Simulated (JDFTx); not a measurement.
Set up this calculation in JDFTx 1.7.0 (patched build), as the native input.

```yaml
Task: single point
Functional: PBEsol
Potentials_or_basis: PseudoDojo-SR-PBEsol-0.4.1-standard with smoothed tails
Cutoff: 1143 eV
Density_cutoff: 9143 eV
k_mesh: 8 × 8 × 8
Occupations: fermi-dirac, width 0.05 eV
Spin: no spin polarisation
Local_potential_set_to_-Z/r_beyond: 6 bohr
Bands: 22
Density_cutoff_over_wavefunction_cutoff: 8
Max_SCF_steps: 100
SCF_threshold_on_the_energy: 1e-09 Ha
Solver_of_the_electrons: scf
Further_solve_for_the_empty_bands: yes
```

The system is SbAs.

```
Sb As
1.0
     2.03271    1.17359    3.71659
    -2.03271    1.17359    3.71659
     0.00000   -2.34718    3.71659
Sb As
1 1
Direct
  0.77090 0.77090 0.77090
  0.22910 0.22910 0.22910
```

The cell is a database's computed one.

One way to write it, as run:

SbAs.in

```
lattice \
    3.8412729801    -3.8412729801     0.0000000000 \
    2.2177599891     2.2177599891    -4.4355199781 \
    7.0233453433     7.0233453433     7.0233453433
coords-type Lattice
ion Sb     0.7709015900     0.7709015900     0.7709015900 1
ion As     0.2291004100     0.2291004100     0.2291004100 1

ion-species pseudo/Sb.upf
ion-species pseudo/As.upf
elec-cutoff 42 336
elec-ex-corr gga-PBEsol
kpoint-folding 8 8 8
elec-smearing Fermi 0.0018374661
elec-n-bands 22
electronic-SCF nIterations 100 energyDiffThreshold 1e-09
electronic-minimize nIterations 30 energyDiffThreshold 1e-7
converge-empty-states yes
forces-output-coords Cartesian

dump-name run.$VAR
dump End Ecomponents EigStats BandEigs Kpoints Forces Stress
```

Potentials or basis: PseudoDojo-SR-PBEsol-0.4.1-standard with smoothed tails.

Launch:

```sh
$ jdftx -c 1 -i SbAs.in -o SbAs.out
```

It gave:

The pressure is -1.6 GPa. The largest force is 0.118 eV/Å, the band gap on the k mesh is none (metal or under the smearing width) and the loewdin charges are Sb +0.28; As -0.21 e.

Run time: 8.7 min on 1 thread of Intel(R) Xeon(R) Platinum 8259CL CPU @ 2.50GHz (Skylake/Cascade Lake), on a shared host, peak memory 0.34 GiB.
